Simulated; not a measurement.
CdAg: the effect of target pressure

The system is CdAg.

```
Cd Ag
1.0
     3.33000    0.00000    0.00000
     0.00000    3.33000    0.00000
     0.00000    0.00000    3.33000
Cd Ag
1 1
Direct
  0.50000 0.50000 0.50000
  0.00000 0.00000 0.00000
```

Alike in all runs:

* Program: an electronic-structure code
* Task: relaxation of cell and atoms
* Functional: r2SCAN
* Potentials or basis: built-in PAW
* Cutoff: 500 eV (not typed: the program's choice for these potentials)
* k mesh: 8 × 8 × 8
* Occupations: fermi-dirac, width 0.05 eV
* Spin: no spin polarisation

Each run relaxes the cell or the atoms first.

One run gave: relaxed volume 15.37 Å³/atom. Which target pressure did it use?
A. 30 GPa
B. 2 GPa
C. 10 GPa
D. 0 GPa
E. 20 GPa

A.

```tsv
target pressure	relaxed volume (Å³/atom)
0 GPa	18.76
2 GPa	18.35
5 GPa	17.84
10 GPa	17.15
20 GPa	16.12
30 GPa	15.37
```

Caveats: the plane-wave basis is chosen anew once the cell has moved, so the energies of steps on either side of that aren't comparable; the PAW data sets come from PBE, with cores solved anew for the run's functional, which leaves a small shift of forces and pressure; the volume moved by over 15 % (some runs).

Run times: 6 timed runs behind this (r2SCAN cell relaxation; inputs of 2 atoms) took 10 to 16 s of wall time each (median 14 s), on 2 threads of Arm Neoverse V2. Launch command: `dft run input.yaml --threads 2 --pin off --max-ram 5632MiB --backend cpu --events-out ev --progress --plain --runs-dir out`. The hosts were shared with other jobs. The program was a development build.
